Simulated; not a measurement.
The system is Mg.

```
Mg
1.0
     3.17683    0.00000    0.00000
    -1.58841    2.75121    0.00000
     0.00000    0.00000   10.31886
Mg
4
Cartesian
  1.5884 0.9171 7.7391
  0.0000 0.0000 5.1594
  0.0000 1.8341 2.5797
  0.0000 0.0000 0.0000
```

| Item | Value |
| --- | --- |
| Program | unnamed code |
| Task | relaxation of cell and atoms |
| Functional | RPBE |
| Dispersion | D3(BJ) |
| Potentials or basis | built-in PAW |
| Cutoff | 420 eV (not typed: the program's choice for these potentials) |
| k mesh | 10 × 10 × 3 |
| Occupations | fermi-dirac, width 0.05 eV |
| Spin | no spin polarisation |

At the start: volume 22.55 Å³/atom.

Task: Where does the relaxation end?

Result: It ends after 6 steps and the volume is 16.83 Å³/atom (-25.4 %); space group P6_3/mmc (No. 194, to 0.05 Å).

Step by step:
```csv
step,energy change (eV),largest force (eV/Å),volume (Å³)
1,0.0000,0.0000,90.19
2,-0.8232,0.0000,77.90
3,-1.1384,0.0000,67.11
4,-1.1385,0.0000,67.36
5,-1.1385,0.0000,67.31
6,-1.1371,0.0000,67.31
```

Final structure:
```
CELL_PARAMETERS angstrom
2.88124 0.00000 0.00000
-1.44062 2.49522 0.00000
0.00000 0.00000 9.36266
ATOMIC_POSITIONS crystal
Mg 0.66667 0.33333 0.75000
Mg 0.00000 0.00000 0.50000
Mg 0.33333 0.66667 0.25000
Mg 0.00000 0.00000 0.00000
```

Caveat: the volume moved by over 15 %; the plane-wave basis is chosen anew once the cell has moved, so the energies of steps on either side of that aren't comparable; the PAW data sets come from PBE, with cores solved anew for the run's functional, which leaves a small shift of forces and pressure.

The RPBE+D3(BJ) cell relaxation behind this (4 atoms in its input) took 5.7 s of wall time on 2 threads of Intel Xeon Platinum 8488C (Sapphire Rapids), with a peak memory of 0.42 GiB. Launch command: `dft run input.yaml --threads 2 --pin off --max-ram 5632MiB --backend cpu --events-out ev --progress --plain --runs-dir out`. The host was shared with other jobs. The program was a development build.
